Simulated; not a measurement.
Runs of the program on CsTiS2. The structure is trigonal, space group R3m (No. 160). Conventional cell: a = 3.730 Å, b = 3.730 Å, c = 23.894 Å, α = 90.00°, β = 90.00°, γ = 120.00°. Cs (site symmetry 3m) has 6 S at 3.36 to 3.45 Å and 6 Cs at 3.73 Å as nearest neighbours. Ti (site symmetry 3m) is surrounded by 6 S at 2.54 Å. Around S (site symmetry 3m) lie 3 Ti at 2.54 Å. S (site symmetry 3m) has 3 Ti at 2.54 Å as nearest neighbours. The cell comes from a database or a generator and needn't be the stable form of this composition.

| task | level | U | k mesh | hubbard projectors | double counting | screening (1/Å) | share of exact exchange | mesh quality | gap on the mesh (eV) | pressure (GPa) | largest force (eV/Å) |
| --- | --- | --- | --- | --- | --- | --- | --- | --- | --- | --- | --- |
| projected density of states | PBE+U | Ti d U = 5 eV | 8 × 8 × 8 | ortho-atomic (the default) | fll (the default) | - | - | not flagged | none | 2.5 | 0.05 |
| projected density of states | PBE+U | Ti d U = 4 eV | 8 × 8 × 8 | ortho-atomic (the default) | fll (the default) | - | - | not flagged | none | 1.7 | 0.07 |
| projected density of states | PBE+U | Ti d U = 3 eV | 8 × 8 × 8 | ortho-atomic (the default) | fll (the default) | - | - | not flagged | none | 0.2 | 0.11 |
| single point | HSE06 form with a typed share of exact exchange | - | 4 × 4 × 4 | - | - | 0.4 | 0.25 | coarse | none | - | 0.11 |
| projected density of states | PBE+U | Ti d U = 6 eV | 8 × 8 × 8 | ortho-atomic (the default) | fll (the default) | - | - | not flagged | none | 3.3 | 0.08 |
| single point | HSE06 form with a typed share of exact exchange | - | 4 × 4 × 4 | - | - | 0.2 | 0.25 | coarse | none | - | (a) |
| single point | HSE06 form with a typed share of exact exchange | - | 4 × 4 × 4 | - | - | 0.6 | 0.25 | coarse | none | - | 0.07 |
| projected density of states | PBE+U | Ti d U = 8 eV | 8 × 8 × 8 | ortho-atomic (the default) | fll (the default) | - | - | not flagged | none | (c) | 0.29 |
| projected density of states | PBE+U | Ti d U = 1 eV | 8 × 8 × 8 | ortho-atomic (the default) | fll (the default) | - | - | not flagged | none | (b) | 0.09 |
| single point | HSE06 form with a typed share of exact exchange | - | 4 × 4 × 4 | - | - | 0.1 | 0.25 | coarse | none | - | 0.09 |
| projected density of states | PBE+U | Ti d U = 2 eV | 8 × 8 × 8 | ortho-atomic (the default) | fll (the default) | - | - | not flagged | none | -0.2 | 0.10 |

Alike in all rows: potentials or basis built-in PAW; no spin polarisation; cell as given; cutoff (eV) 420; smearing fermi-dirac 0.05 eV.

Question: Fill in the values left out.

Answer: (a) 0.12; (b) -0.6; (c) 4.8.

Caveats: some runs use coarse meshes; U without spin polarisation on a metal has little footing (some runs); the density of states is complete only up to the lowest level of the last band computed (some runs); the PAW data sets come from PBE, with cores solved anew for the run's functional, which leaves a small shift of forces and pressure (some runs).

A k mesh can miss the band edges, and the runs leave out spin-orbit coupling on Cs.

A gap of «none» marks a metal or a gap under the smearing width.

Not every run made on this cell is shown here.

Run times: 11 timed runs behind this (inputs of 4 atoms) took 18 to 54 s of wall time each (median 21 s), on 2 threads of various Arm Neoverse and Intel Xeon processors. Launch command: `dft run input.yaml --threads 2 --pin off --max-ram 5632MiB --backend cpu --events-out ev --progress --plain --runs-dir out`. The hosts were shared with other jobs. The program was a development build.
